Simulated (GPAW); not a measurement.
# Tl (P6_3/mmc) in GPAW: reference runs

Reference runs on Tl: the cell as given and a disturbed copy.

All numbers are computed with GPAW 26.7.0; they aren't measurements. Logs are shortened: lines on timing, memory, paths and dates and some standing lists are left out, and cuts for length are marked. The log counts tension as positive stress, the text compression.

## Step 1: The crystal as given

It takes space group P6_3/mmc (No. 194, hexagonal). Conventional cell: a = 3.456 Å, b = 3.456 Å, c = 5.525 Å, α = 90.00°, β = 90.00°, γ = 120.00°. Tl (site symmetry -6m2) has 12 Tl at 3.41 to 3.46 Å as nearest neighbours.

## Step 2: Single point, PBE

Contents of run.py:

```python
from ase import Atoms
from ase.dft.bandgap import bandgap
from ase.io import write
from ase.units import Bohr, GPa
from gpaw import GPAW, PW
from gpaw.elf import elf_from_dft_calculation

atoms = Atoms(['Tl', 'Tl'],
              cell=[[3.456, 0.0, 0.0],
                    [-1.728, 2.9929837955, 0.0],
                    [0.0, 0.0, 5.525]],
              scaled_positions=[[0.6666666667, 0.3333333333, 0.75],
                                [0.3333333333, 0.6666666667, 0.25]],
              pbc=True)

calc = GPAW(mode=PW(600),
            xc='PBE',
            kpts={'size': (9, 9, 5), 'gamma': True},
            occupations={'name': 'fermi-dirac', 'width': 0.05},
            nbands=23,
            convergence={'density': 1e-05, 'energy': 1e-05},
            maxiter=150,
            txt='gpaw.txt')
atoms.calc = calc
energy = atoms.get_potential_energy()
forces = atoms.get_forces()
stress = atoms.get_stress()
calc.write('gs.gpw')
write('result.traj', atoms)
print(f'Energy: {energy:.6f} eV')
print('Forces (eV/A):')
print(forces.round(4))
print('Stress (GPa):', (stress / GPa).round(3))
print('Fermi level:', round(calc.get_fermi_level(), 4), 'eV')
print(f'Gap: {bandgap(calc)[0]:.4f} eV, direct: {bandgap(calc, direct=True)[0]:.4f} eV')

# fields on the real-space grid
write('density.cube', atoms, data=calc.get_pseudo_density() * Bohr**3)
write('potential.cube', atoms, data=calc.get_electrostatic_potential())
write('elf.cube', atoms, data=elf_from_dft_calculation(calc).data)
```

Potentials or basis: GPAW PAW data sets (gpaw-data 1.2.1), pw.

Launch:

```console
> OMP_NUM_THREADS=1 python run.py
```

gpaw.txt:

```text
__  _  _
 | _ |_)|_||  |
 |__||  | ||/\| - 26.7.0

Input parameters:
  mode=PW(ecut=600.0),
  convergence={'density': 1e-05, 'energy': 1e-05},
  kpts=MonkhorstPack(size=(9, 9, 5), gamma=True),
  maxiter=150,
  nbands=23,
  occupations=Occupations(name='fermi-dirac', width=0.05),
  xc=XC(name='PBE')

Diagonalizing LCAO Hamiltonian
Converting LCAO to pw mode

           Tl

        Tl

Atoms  # Å, Bohr magnetons
|   | symbol |         x |        y |        z |    initial magnetic moments |
|---|--------|-----------|----------|----------|-----------------------------|
| 0 |     Tl |  1.728000 | 0.997661 | 4.143750 | ( 0.0000,  0.0000,  0.0000) |
| 1 |     Tl | -0.000000 | 1.995323 | 1.381250 | ( 0.0000,  0.0000,  0.0000) |

Unit cell  # Å
| periodic |         x |        y |        z |  lengths |     angles |
|----------|-----------|----------|----------|----------|------------|
|      yes |  3.456000 | 0.000000 | 0.000000 | 3.456000 |  90.000000 |
|      yes | -1.728000 | 2.992984 | 0.000000 | 3.456000 |  90.000000 |
|      yes |  0.000000 | 0.000000 | 5.525000 | 5.525000 | 120.000000 |

Number of symmetries: 12
Symmetry operations  # r_c * U_cc + t_c -> r_c
|    | kind |            matrix            |
|----|------|------------------------------|
|  0 |  σ   |  1, 1, 0,  0,-1, 0,  0, 0, 1 |
|  1 |  S6  |  1, 1, 0, -1, 0, 0,  0, 0,-1 |
|  2 |  E   |  1, 0, 0,  0, 1, 0,  0, 0, 1 |
|  3 |  C2  |  1, 0, 0, -1,-1, 0,  0, 0,-1 |
|  4 |  C2  |  0, 1, 0,  1, 0, 0,  0, 0,-1 |
|  5 |  C3  |  0, 1, 0, -1,-1, 0,  0, 0, 1 |
|  6 |  S6  |  0,-1, 0,  1, 1, 0,  0, 0,-1 |
|  7 |  σ   |  0,-1, 0, -1, 0, 0,  0, 0, 1 |
|  8 |  σ   | -1, 0, 0,  1, 1, 0,  0, 0, 1 |
|  9 |  i   | -1, 0, 0,  0,-1, 0,  0, 0,-1 |
| 10 |  C3  | -1,-1, 0,  1, 0, 0,  0, 0, 1 |
| 11 |  C2  | -1,-1, 0,  0, 1, 0,  0, 0,-1 |

BZ-sampling:
  Number of BZ points: 405
  Number of IBZ points: 50

  Monkhorst-Pack size: [9, 9, 5]
  Monkhorst-Pack shift: [0, 0, 0]

K-points  # in reciprocal-cell coordinates
|     |                                coordinates |     weight |
|-----|--------------------------------------------|------------|
|   0 | (  0.00000000,   0.00000000,   0.00000000) | 0.00246914 |
|   1 | (  0.00000000,   0.00000000,   0.20000000) | 0.00493827 |
|   2 | (  0.00000000,   0.00000000,   0.40000000) | 0.00493827 |
|   3 | (  0.11111111,   0.00000000,  -0.40000000) | 0.01481481 |
|   4 | (  0.11111111,   0.00000000,  -0.20000000) | 0.01481481 |
|   5 | (  0.11111111,   0.00000000,   0.00000000) | 0.01481481 |
|   6 | (  0.11111111,   0.00000000,   0.20000000) | 0.01481481 |
|   7 | (  0.11111111,   0.00000000,   0.40000000) | 0.01481481 |
|   8 | (  0.22222222,  -0.11111111,   0.00000000) | 0.01481481 |
|   9 | (  0.22222222,  -0.11111111,   0.20000000) | 0.02962963 |
| ... |                                            |            |
|  49 | (  0.44444444,   0.44444444,   0.40000000) | 0.02962963 |

Plane wave coefficients: 1917
Cutoff: 600.0 eV

Spin-components: 1 (collinear spins)
Bands:           23
Projectors:      12
Spin-degeneracy: 2
Datatype:        complex128

Density:
  Valence electrons: 26.0
  Components: 1
  Grid points: [20 20 32]
  Charge: 0.0  # |e|

Potential:
  Grid points: [20 20 32]

species:
  Tl:
    name:    Thallium
    Z:       81.0
    valence: 13
    core:    68
    charge:  0.0  # [|e|]
    compensation charges:
      type: gauss
      rc: 0.38  # [Å]
      lmax: 2
    cutoffs:
      filter: 2.11  # [Å]
      core: 2.55  # [Å]
    projectors
    | kind |    occ | energy [eV] | rcut [Å] |
    |------|--------|-------------|----------|
    |   6s |  2.000 |      -9.493 |    1.212 |
    |   6p |  1.000 |      -2.379 |    1.270 |
    |   5d | 10.000 |     -15.517 |    1.191 |
    |    s |        |      17.718 |    1.212 |
    |    p |        |      24.832 |    1.270 |
    |    d |        |      11.695 |    1.191 |

    Using partial waves for Tl as LCAO basis

Reference energy: -1100089.960543  # eV

eigensolver:
  PPCG
  Converge bands: occupied
  niter=2

density mixing:
  MSR1-Mixer
  Pratt-step length: 0.05
  Maximum mixing coefficient: 0.75
  Old densities: 10
  SVD Regularization: 0.005
  Good broyden scale: 1.0
  Trust region scale: 1.0
  Backstep threshold: 4.0
  History deletion threshold: 6.0
  Fourier metric: weight=20.0, sigma=0.015

occupation numbers:
  Fermi-Dirac:
    width: 0.0500  # eV

poisson solver:
  ecut: 4800.0  # eV

xc functional:
[... 9 lines left out ...]
|iter     | |      energy | eigst |  dens |
|---------|-|-------------|-------|-------|
|iter:   1| |   -5.033088 | -0.39 |       |
|iter:   2| |   -5.022142 | -2.50 | -1.58 |
|iter:   3| |   -4.959065 | -2.23 | -1.62 |
|iter:   4| |   -4.959910 | -3.40 | -2.16 |
|iter:   5| |   -4.960576 | -4.07 | -2.49 |
|iter:   6| |   -4.960586 | -5.72 | -3.87 |
|iter:   7| |   -4.960586c| -6.70 | -4.07 |
|iter:   8| |   -4.960587c| -6.86 | -4.43 |
|iter:   9| |   -4.960587c| -7.72c| -5.29c|

Converged in 9 steps
Energy contributions relative to reference atoms: (reference = -1100089.960543)

Energy contributions:
  Kinetic:          10.969649
  Coulomb:          -9.822462
  Zero:              0.167505
  External:          0.000000
  Xc:               -6.267966
  Entropy:          -0.014625
  Spinorbit:         0.000000
  ----------------------------
  Free energy:      -4.967899
  Extrapolated:     -4.960587

dipole moment: (0.000001, 0.000003, 0.000005)  # |e|*Ang

Fermi level: 7.247
Eigenvalues  # (at kpt = [0.000, 0.000, 0.000])
| band index |      eig [eV] | occ [0-2] |
|------------|---------------|-----------|
|          0 |        -4.525 |     2.000 |
|        ... |               |           |
|          5 |        -4.225 |     2.000 |
|          6 |        -4.161 |     2.000 |
|          7 |        -4.161 |     2.000 |
|          8 |        -3.822 |     2.000 |
|          9 |        -3.822 |     2.000 |
|         10 |        -2.733 |     2.000 |
|         11 |         2.225 |     2.000 |
|         12 |         4.405 |     2.000 |
|         13 |        15.206 |     0.000 |
|         14 |        15.206 |     0.000 |
|         15 |        17.280 |     0.000 |
|         16 |        17.280 |     0.000 |
|         17 |        17.613 |     0.000 |
|         18 |        18.126 |     0.000 |
|         19 |        18.155 |     0.000 |
|         20 |        20.314 |     0.000 |
|        ... |               |           |
|         22 |        22.054 |     0.000 |

No gap
No difference between direct/indirect transitions

Forces  # eV/Ang
|       x |        y |        z |
|---------|----------|----------|
| 0.00000 |  0.00000 |  0.00002 |  # Tl   0
| 0.00000 | -0.00000 | -0.00002 |  # Tl   1

Stress tensor  # eV/Ang^3
|         x |         y |         z |
|-----------|-----------|-----------|
| -0.016385 | -0.000000 |  0.000000 |
| -0.000000 | -0.016385 |  0.000000 |
|  0.000000 |  0.000000 | -0.025028 |

# Writing to gs.gpw (mode='')
```

Wall time 14 s (1 thread of Intel Xeon 6975P-C (Granite Rapids), shared host); peak memory 0.19 GiB.

What came out:

* Free energy: -4.9679 eV
* Pressure: 3.1 GPa
* Band gap on the k mesh: none (metal or under the smearing width)

Spin-orbit coupling is left out, which matters for the levels of Tl.

## Step 3: Single point, PBE (atoms moved at random, drawn with an rms of 0.05 Å)

Edit run.py of step 2 so:

```diff
@@ -3,5 +3,4 @@
 from ase.io import write
-from ase.units import Bohr, GPa
+from ase.units import GPa
 from gpaw import GPAW, PW
-from gpaw.elf import elf_from_dft_calculation
 
@@ -11,4 +10,4 @@
                     [0.0, 0.0, 5.525]],
-              scaled_positions=[[0.6666666667, 0.3333333333, 0.75],
-                                [0.3333333333, 0.6666666667, 0.25]],
+              scaled_positions=[[0.667496, 0.319638, 0.741252],
+                                [0.329032, 0.662754, 0.242871]],
               pbc=True)
@@ -35,6 +34 @@
 print(f'Gap: {bandgap(calc)[0]:.4f} eV, direct: {bandgap(calc, direct=True)[0]:.4f} eV')
-
-# fields on the real-space grid
-write('density.cube', atoms, data=calc.get_pseudo_density() * Bohr**3)
-write('potential.cube', atoms, data=calc.get_electrostatic_potential())
-write('elf.cube', atoms, data=elf_from_dft_calculation(calc).data)
```

Potentials or basis: GPAW PAW data sets (gpaw-data 1.2.1), pw.

Launch:

```console
> OMP_NUM_THREADS=1 python run.py
```

Run time: 50 s. Hardware: 1 thread of Intel Xeon 6975P-C (Granite Rapids), shared host; peak memory 0.35 GiB.

The run converged. Its results:

```yaml
Free_energy: -4.9675 eV
Pressure: 3.1 GPa
Largest_force: 0.030 eV/Å
Band_gap_on_the_k_mesh: none (metal or under the smearing width)
```

Forces in eV/Å, atoms in the order of the input:
```
Tl  -0.007  0.007  0.028
Tl   0.007 -0.007 -0.029
```

Stress tensor (GPa, compression positive):
```
2.49 0.16 0.00
0.16 2.76 0.00
0.00 0.00 4.02
```

Levels at points of the mesh, in eV from the Fermi level:
```csv
k point,band 11,band 12,band 13,band 14,band 15,band 16
"(0.00, 0.00, 0.00)",-9.98,-5.02,-2.84,7.89,8.03,9.91
```

## Step 4: Equation of state, PBE

Contents of run.py:

```python
from ase import Atoms
from ase.eos import EquationOfState
from ase.io import Trajectory
from ase.units import GPa
from gpaw import GPAW, PW

atoms = Atoms(['Tl', 'Tl'],
              cell=[[3.456, 0.0, 0.0],
                    [-1.728, 2.9929837955, 0.0],
                    [0.0, 0.0, 5.525]],
              scaled_positions=[[0.6666666667, 0.3333333333, 0.75],
                                [0.3333333333, 0.6666666667, 0.25]],
              pbc=True)

traj = Trajectory('eos.traj', 'w')
volumes, energies = [], []
for x in [0.94, 0.96, 0.98, 1.0, 1.02, 1.04, 1.06]:
    a = atoms.copy()
    a.set_cell(atoms.cell * x**(1 / 3), scale_atoms=True)
    calc = GPAW(mode=PW(600),
                xc='PBE',
                kpts={'size': (9, 9, 5), 'gamma': True},
                occupations={'name': 'fermi-dirac', 'width': 0.05},
                nbands=23,
                convergence={'density': 1e-05, 'energy': 1e-05},
                maxiter=150,
                txt=f'eos-{x:.2f}.txt')
    a.calc = calc
    energies.append(a.get_potential_energy(force_consistent=True))
    volumes.append(a.get_volume())
    p = -a.get_stress()[:3].mean() / GPa
    calc.write(f'eos-{x:.2f}.gpw')
    traj.write(a)
    print(f'{x:.2f} {volumes[-1]:10.4f} A^3 {energies[-1]:14.6f} eV {p:9.3f} GPa', flush=True)

v0, e0, B = EquationOfState(volumes, energies, eos='birchmurnaghan').fit()
print(f'V0 = {v0:.4f} A^3, E0 = {e0:.6f} eV, B0 = {B / GPa:.2f} GPa')
```

Launch:

```console
> OMP_NUM_THREADS=1 python run.py
```

Wall time 89 s (1 thread of Intel Xeon 6975P-C (Granite Rapids), shared host); peak memory 0.34 GiB.

It converged, with:

- Equilibrium volume: 31.27 Å³/atom (rough: see the caveat)
- Bulk modulus at fixed shape and positions: 27 GPa (rough)

Energy against volume, from the lowest point:
| volume (Å³/atom) | energy (meV/atom) |
| --- | --- |
| 26.860 | 69.47 |
| 27.432 | 49.57 |
| 28.003 | 33.52 |
| 28.575 | 20.90 |
| 29.146 | 11.32 |
| 29.718 | 4.46 |
| 30.289 | 0.00 |

Caveat: the minimum lies near or beyond the end of the volumes run; the cell was scaled at fixed shape and fractional positions, which overstates the stiffness of a crystal with free parameters, most of all of layers and chains. Spin-orbit coupling is left out, which matters for the levels of Tl.

## Step 5: Summary

```csv
task,cell,gap on the mesh (eV),pressure (GPa)
single point,as given,none,3.1
single point,"atoms moved at random, drawn with an rms of 0.05 Å",none,3.1
equation of state,as given,-,-
```

Alike in all rows: level PBE; potentials or basis GPAW PAW data sets (gpaw-data 1.2.1), pw; no spin polarisation; k mesh 9 × 9 × 5; cutoff (eV) 600; smearing fermi-dirac 0.05 eV.

Caveats: the minimum lies near or beyond the end of the volumes run (some runs); the cell was scaled at fixed shape and fractional positions, which overstates the stiffness of a crystal with free parameters, most of all of layers and chains (some runs).

Absolute energies hang on the potentials; compare differences alone.
